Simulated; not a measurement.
An input:

```yaml
crystal:
  lattice:
    - [0.0, 2.7431, 2.7431]
    - [2.7431, 0.0, 2.7431]
    - [2.7431, 2.7431, 0.0]
  atoms:
    - { symbol: Yb, position: [0.0, 0.0, 0.0] }
hamiltonian:
  xc: blyp
  pseudopotentials:
    kind: paw
    paw:
      Yb: "pseudopotentials/Yb.paw"
basis:
  ecutwfc: 420
  fft_grid_basis: typed
kpoints:
  mp_grid: { grid: [10, 10, 10], shift: [0, 0, 0] }
magnetization:
  spin_polarized: false
scf:
  occupations: { method: fermi_dirac, width: 0.1 }
relax:
  max_steps: 60
  f_tol: 0.01
  cell: {}
```

Terminal output

```
Engine: dft, x86_64-unknown-linux-gnu
Pseudopotentials: kind: paw
Pseudopotential: Yb, paw, valence charge 24, recommended cutoff 420 eV (normal) 
Functional definition: BLYP
  parameter beta = 0.0042
  parameter a = 0.04918
  parameter b = 0.132
  parameter c = 0.2533
  parameter d = 0.349
  exchange = b88_x(beta = beta)
  correlation = lyp_c(a = a, b = b, c = c, d = d)
Crystal: 1 atoms, lattice volume = 41.281 Å³
Basis set: ecut = 420 eV, 869 PW (Γ), exchange–correlation on 54×54×54 points (8 copies of the dense FFT grid, shifted against one another)
Bands: 16, of which v1, the nominal top of the filled ones, is band 12 counted from 1 (11 counted from 0)
Symmetry: 48 space group operations
Space group: Fm-3m (ITA 225), of the structure as read, at distance tolerance 3.5e-5 Å
k-points: 47 of 1000
Non-local potential: Yb, projectors of the file, l = 0: 3, l = 1: 2, l = 2: 2, l = 3: 3
PAW form: soft (Blöchl's): semilocal exchange-correlation on the pseudo side does not see the compensation charge
PAW frozen core: Yb, regenerated for the run's functional, and the local potential with it (the file was generated under x = pbe(κ = 0.804, μ = 0.2195149727645171), c = pbe(β = 0.06672455060314922))
PAW one-centre angular grid: Yb, 590 points (default); XC on 64 Gauss nodes
Initial density: superposition of atomic densities (neutral atoms: chi_scale 0, normalization atom), corrected by the library's trained network
Initial wavefunctions: pseudopotential atomic-orbital guess
Functional: x = b88, c = lyp
SCF iter   1: F=—  HF=-13818.342590 eV  |F-HF|=—  |Δ(HF+E_count)|=         —  Δρ=3.70e-3  dr2=5.73e-3  ethr=1.77e-3  ⟨swp⟩=5.4  Hψ=3740  notcnv=0
SCF iter   2: F=—  HF=-13818.336855 eV  |F-HF|=—  |Δ(HF+E_count)|=   5.74e-3  Δρ=2.58e-3  dr2=3.92e-3  ethr=2.39e-5  ⟨swp⟩=2.0  Hψ=1682  notcnv=0
SCF iter   3: F=—  HF=-13818.335925 eV  |F-HF|=—  |Δ(HF+E_count)|=   9.30e-4  Δρ=2.09e-3  dr2=3.09e-3  ethr=1.63e-5  ⟨swp⟩=1.1  Hψ=799  notcnv=0
SCF iter   4: F=—  HF=-13818.335966 eV  |F-HF|=—  |Δ(HF+E_count)|=   4.09e-5  Δρ=1.27e-3  dr2=1.13e-3  ethr=1.29e-5  ⟨swp⟩=1.9  Hψ=1025  notcnv=0
SCF iter   5: F=—  HF=-13818.336098 eV  |F-HF|=—  |Δ(HF+E_count)|=   1.33e-4  Δρ=2.26e-4  dr2=1.85e-5  ethr=4.73e-6  ⟨swp⟩=2.4  Hψ=1039  notcnv=0
...
SCF iter   6: F=-13818.354427 eV  HF=-13818.354427 eV  |F-HF|=3.97e-10  |Δ(HF+E_count)|=  5.37e-10  Δρ=1.77e-6  dr2=2.00e-9  ethr=2.35e-11  ⟨swp⟩=3.6  Hψ=3340  notcnv=0
SCF 6 converged in 6 iterations: F = -13818.354427 eV  dr2 = 2.00e-9
relax step   6: F+E_penalty+E_count = -13818.35442659 eV  Δ(F+E_penalty+E_count) = -5.886e-5 eV  max|allowed force component| = 0.000e0 eV/Å  Δτ_max = 0.0000 Å  P = -0.003 GPa  Ω = 37.306 Å³  energy of the carried Pulay correction = +3.914e-5 eV  (6 SCF iters, dr2 threshold 6.98e-9 eV, accepted)
iter 1 solved again at ethr=7.44e-9 eV; its pass at ethr=3.10e-3 eV (dr2=1.78e-6 eV) is discarded
SCF iter   1: F=—  HF=-13818.354388 eV  |F-HF|=—  |Δ(HF+E_count)|=         —  Δρ=4.96e-6  dr2=4.40e-9  ethr=7.44e-9  ⟨swp⟩=5.3  Hψ=7086  notcnv=0
SCF iter   2: F=—  HF=-13818.354388 eV  |F-HF|=—  |Δ(HF+E_count)|=   4.28e-7  Δρ=3.83e-6  dr2=5.11e-9  ethr=1.83e-11  ⟨swp⟩=2.9  Hψ=1545  notcnv=0
SCF iter   3: F=—  HF=-13818.354388 eV  |F-HF|=—  |Δ(HF+E_count)|=   1.77e-9  Δρ=1.47e-6  dr2=1.26e-9  ethr=1.83e-11  ⟨swp⟩=2.0  Hψ=1124  notcnv=0
SCF iter   4: F=—  HF=-13818.354388 eV  |F-HF|=—  |Δ(HF+E_count)|=  2.87e-10  Δρ=4.79e-7  dr2=1.54e-10  ethr=5.26e-12  ⟨swp⟩=1.0  Hψ=752  notcnv=0
SCF iter   5: F=—  HF=-13818.354388 eV  |F-HF|=—  |Δ(HF+E_count)|=  2.55e-11  Δρ=2.08e-7  dr2=3.03e-11  ethr=1.00e-12  ⟨swp⟩=2.6  Hψ=1332  notcnv=0
SCF iter   6: F=-13818.354388 eV  HF=-13818.354388 eV  |F-HF|=1.27e-11  |Δ(HF+E_count)|=  1.46e-11  Δρ=1.41e-7  dr2=6.32e-12  ethr=1.00e-12  ⟨swp⟩=6.3  Hψ=3751  notcnv=0
SCF 7 converged in 6 iterations: F = -13818.354388 eV  dr2 = 6.32e-12
relax step   7: F+E_penalty+E_count = -13818.35438835 eV  Δ(F+E_penalty+E_count) = +3.824e-5 eV  max|allowed force component| = 0.000e0 eV/Å  Δτ_max = 0.0000 Å  P = -0.004 GPa  Ω = 37.306 Å³  stress off target by 3.55e-3 GPa  SCF on the basis re-selected at this cell (its energy is not comparable with the rows above)  (6 SCF iters)
basis re-selected at this cell: Δ(F+E_penalty+E_count) = +3.824e-5 eV, ΔP = -0.001 GPa vs the last step (what re-selecting the basis moved, of the pressure what is left beyond the Pulay correction that the steps carried, after the strain that the cell walked since its last selection, with what the two solves' SCF thresholds leave and, on support functions, any second-order correction that the steps lacked; it is no measure of the basis error at this ecutwfc). This SCF's stress stands 3.55e-3 GPa from its target on what of the cell is left free (relax.cell.stress_tol is 5.00e-2 GPa) and its largest allowed force component is 0.00e0 eV/Å (relax.f_tol is 1.00e-2 eV/Å): within both
SCF converged after 6 iterations
Free energy (F): -13818.354388 eV
Harris-Foulkes:  -13818.354388 eV  (|F-HF|=1.27e-11)
Internal energy: -13818.274985 eV  (E = F + TS)
E sigma→0 (E₀):  -13818.314687 eV
Entropy (-TS):   -0.079403 eV (-79.403 meV/atom)
Fermi energy:    10.709957 eV
--- Per-component energies (eV) ---
  E_band       = -3.247477
  E_kinetic    = 353.156950
  E_local      = -6361.045665  (includes V_loc(G=0)·N_el)
  E_nonlocal   = 547.028301
  E_hartree    = 2768.073504
  E_xc         = -160.064014
  E_vxc        = -199.029400  (∫ρ·V_xc dr)
  E_paw        = -7380.691832  (= ΣΔE_a)
  E_vpaw       = 120.495074  (= ΣTr[D̂ρ^β])
  E_aug_tail   = 0.000003  (compensation charges beyond the density's cutoff)
  E_ewald      = -3584.748470
  E_core_change = 0.016237  (= ΣΔE_core)
  E_smearing   = -0.079403  (= −TS)
  E_closure    = 0.000000  (closes the sum)
  Σ components = -13818.354388   (vs F -13818.354388, Δ=0.00e0)
--- Forces (eV/Å), atoms counted from 1 ---
  atom   1  Yb    -0.00000000     0.00000000    -0.00000000
  max |Σ_I F_I| component: 1.45e-30 eV/Å
--- Stress (GPa, compression-positive) ---
       -0.003547      -0.000000      -0.000000
        0.000000      -0.003547      -0.000000
       -0.000000      -0.000000      -0.003547
  P = ⅓ Tr σ = -0.0035 GPa (-0.035 kbar)
--- Relaxed structure (5 steps of the walk, 5 accepted, 2 SCFs on fresh bases) ---
  F+E_penalty+E_count = -13818.35438835 eV   max|allowed force component| = 0.000e0 eV/Å   (the final SCF, on the basis selected at the relaxed cell)
  cell:  # Å, volume = 37.3057 Å³
    - [-3.397578183125127e-34, 2.652051047697086, 2.652051047697086]
    - [2.652051047697086, -5.4934479383376066e-34, 2.652051047697086]
    - [2.652051047697086, 2.652051047697086, 2.4879746254372974e-35]
  atoms:
    - { symbol: Yb, position: [0.0, 0.0, 0.0] }
```

Timing: the BLYP relaxation behind this took 19 s on one thread (processor not recorded). The program was a development build.
